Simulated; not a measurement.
The system is NiO2.

```
Ni O
1.0
     2.79878    0.00000    0.00000
    -1.39939    2.42382    0.00000
     0.00000    0.00000    4.61827
Ni O
1 2
Direct
  0.00000 0.00000 0.50000
  0.33333 0.66667 0.29396
  0.66667 0.33333 0.70604
```

The cell comes from a database or a generator and needn't be the stable form of this composition.

```yaml
Program: an electronic-structure code
Task: relaxation of cell and atoms
Functional: RPBE
Dispersion: D4
Potentials_or_basis: built-in PAW
Cutoff: "420 eV (not typed: the program's choice for these potentials)"
k_mesh: 11 × 11 × 6
Occupations: fermi-dirac, width 0.05 eV
Spin: collinear spin, ferromagnetic start
Starting_moments: "[1.0, 0.0, 0.0] μB"
```

At the start: volume 10.44 Å³/atom.

Question: How do energy, volume and symmetry change on relaxing?

Answer: It ends after 11 steps and the volume is 9.83 Å³/atom (-5.8 %); space group P-3m1 (No. 164, to 0.05 Å); moment 0.00 μB per cell.

Step by step:
```csv
step,energy change (eV),largest force (eV/Å),volume (Å³)
1,0.0000,0.1897,31.33
2,-0.0207,0.1200,30.44
3,-0.0295,0.0485,29.66
4,-0.0289,0.0215,29.84
5,-0.0288,0.0004,29.85
6,-0.0254,0.0009,29.85
7,-0.0276,0.0005,29.50
8,-0.0274,0.0008,29.54
9,-0.0261,0.0007,29.54
10,-0.0263,0.0001,29.50
11,-0.0260,0.0002,29.50
```

Final structure:
```cif
data_structure
_symmetry_space_group_name_H-M 'P 1'
_symmetry_Int_Tables_number 1
_cell_length_a 2.8269
_cell_length_b 2.8269
_cell_length_c 4.2622
_cell_angle_alpha 90.000
_cell_angle_beta 90.000
_cell_angle_gamma 120.000
_cell_volume 29.50
loop_
_atom_site_label
_atom_site_type_symbol
_atom_site_fract_x
_atom_site_fract_y
_atom_site_fract_z
_atom_site_occupancy
Ni1 Ni 0.00000 0.00000 0.50000 1
O1 O 0.33333 0.66667 0.27852 1
O2 O 0.66667 0.33333 0.72148 1
```

Caveat: the plane-wave basis is chosen anew once the cell has moved, so the energies of steps on either side of that aren't comparable; the pressure holds a Pulay correction of +0.8 GPa for the finite cutoff; the PAW data sets come from PBE, with cores solved anew for the run's functional, which leaves a small shift of forces and pressure; the starting moments weren't kept.

The RPBE+D4 cell relaxation behind this (3 atoms in its input) took 95 s on 2 threads of Intel Xeon at 2.5 GHz (Skylake/Cascade Lake), with a peak memory of 0.42 GiB. Launch command: `dft run input.yaml --threads 2 --pin off --max-ram 5632MiB --backend cpu --events-out ev --progress --plain --runs-dir out`. The host was shared, and the program was a development build.
